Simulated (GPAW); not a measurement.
Runs of GPAW 26.7.0 on ZrB2. The structure is hexagonal, space group P6/mmm (No. 191). The conventional cell has a = 3.170 Å, b = 3.170 Å, c = 3.533 Å, α = 90.00°, β = 90.00°, γ = 120.00°. Zr (site symmetry 6/mmm) has 12 B at 2.54 Å as nearest neighbours. B (site symmetry -6m2) is surrounded by 3 B at 1.83 Å. 

```tsv
task	level	potentials or basis	cell	k mesh	smearing	optimizer	fmax	max steps	gap on the mesh (eV)	pressure (GPa)	relaxed volume (Å³/atom)
single point	PBE	GPAW PAW data sets (gpaw-data 1.2.1), pw	as given	10 × 10 × 8	gaussian 0.014 eV	-	-	-	none	-0.1	-
relaxation of cell and atoms	AM05	PAW data sets generated in the run's folder for this functional, pw	relaxed	7 × 7 × 5	fermi-dirac 0.05 eV	BFGS	0.05 eV/Å	100	none	0.2	(a)
single point	PBE	GPAW PAW data sets (gpaw-data 1.2.1), pw	as given	10 × 10 × 8	gaussian 0.029 eV	-	-	-	none	-0.1	-
relaxation of cell and atoms	PBEsol+D3(BJ)	PAW data sets generated in the run's folder for this functional, pw	relaxed	7 × 7 × 5	fermi-dirac 0.05 eV	FIRE	0.02 eV/Å	100	none	-0.1	9.81
```

Alike in all rows: no spin polarisation; cutoff (eV) 800.

Problem. Estimate the missing entries.

Solution. (a) 10.00.

Caveats: the real-space grid changes only in steps as the cell moves (some runs); pairwise dispersion overbinds metals, which lowers pressure and volume (some runs).

A k mesh can miss the band edges, and the runs leave out spin-orbit coupling on Zr.

A gap of «none» marks a metal or a gap under the smearing width.

Not every run made on this cell is shown here.

Wall times with 3 atoms in the input: PBE single point (2 runs), 41 to 42 s each on one thread of Arm Neoverse V1; AM05 cell relaxation, 50 s on one thread of Arm Neoverse V1; PBEsol+D3(BJ) cell relaxation, 3.1 min on one thread of Arm Neoverse V2. Each time covers all that its run computed. The hosts were shared, so the times are rough.
